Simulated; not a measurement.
Runs of the program on O. It takes space group R-3m (No. 166, trigonal). The conventional cell has a = 3.350 Å, b = 3.350 Å, c = 11.196 Å, α = 90.00°, β = 90.00°, γ = 120.00°. O (site symmetry 3m) has 1 O at 1.22 Å as nearest neighbours. The real solid is made of molecules; this cell is a model form.

| task | level | potentials or basis | cell | k mesh | cutoff (eV) | smearing | basis error allowed | mesh quality | gap on the mesh (eV) | pressure (GPa) | largest force (eV/Å) |
| --- | --- | --- | --- | --- | --- | --- | --- | --- | --- | --- | --- |
| single point | PBE | all-electron LAPW, scalar-relativistic | as given | 4 × 4 × 4 | 765 | fermi-dirac 0.03 eV | 0.003 eV/atom | coarse | none | -3.1 | 0.39 |
| single point | RPBE | all-electron LAPW, scalar-relativistic | as given | 9 × 9 × 9 | 870 | gaussian 0.02 eV | 0.001 eV/atom | not flagged | none | -1.4 | 0.09 |
| single point | BLYP+D3(BJ) | all-electron LAPW, scalar-relativistic | volume scaled by 1.15 | 9 × 9 × 9 | 801 | fermi-dirac 0.1 eV | 0.001 eV/atom | not flagged | none | (b) | 2.83 |
| single point | PBE | all-electron LAPW, scalar-relativistic | as given | 9 × 9 × 9 | 871 | gaussian 0.05 eV | 0.001 eV/atom | not flagged | none | -3.2 | 0.41 |
| density of states | r2SCAN | all-electron LAPW, scalar-relativistic | as given | 9 × 9 × 9 | 871 | gaussian 0.1 eV | 0.001 eV/atom | not flagged | none | -5.6 | (a) |
| single point | RPBE | all-electron LAPW, scalar-relativistic | as given | 9 × 9 × 9 | 870 | gaussian 0.05 eV | 0.001 eV/atom | not flagged | none | -1.4 | 0.09 |
| single point | HSE03 | all-electron PAW datasets made for the crystal | as given | 5 × 5 × 5 | 1050 | gaussian 0.01 eV | - | coarse | none | -7.4 | (c) |

Alike in all rows: no spin polarisation.

Question: Estimate the missing entries.

Answer: (a) 1.15; (b) -6.4; (c) 2.27.

Caveats: some runs use coarse meshes; spin is off for a triplet molecule; forces of over 1 eV/Å show positions far from the minimum, so gaps and moduli don't describe the material at rest (some runs); the k mesh is thin for a metal, which can move the energy by tens of meV per atom (some runs); pairwise dispersion overbinds metals, which lowers pressure and volume (some runs).

A gap of «none» marks a metal or a gap under the smearing width.

The runs don't all hold the same shells in valence.

Run times: 7 timed runs behind this (inputs of 2 atoms) needed 7.3 s to 4.1 min of wall time each (median 50 s), on one thread of Intel Xeon at 2.7 GHz. Of these: PBE single point (2 runs), 7.3 to 40 s each; RPBE single point (2 runs), 50 to 53 s each; BLYP+D3(BJ) single point, 70 s; HSE03 single point, 4.1 min. Launch command: `dft run input.yaml --threads 1 --pin off --max-ram 3072MiB --backend cpu --events-out ev --progress --plain --runs-dir out`. Each time covers all that its run computed. The hosts were shared with other jobs. The program was a development build.
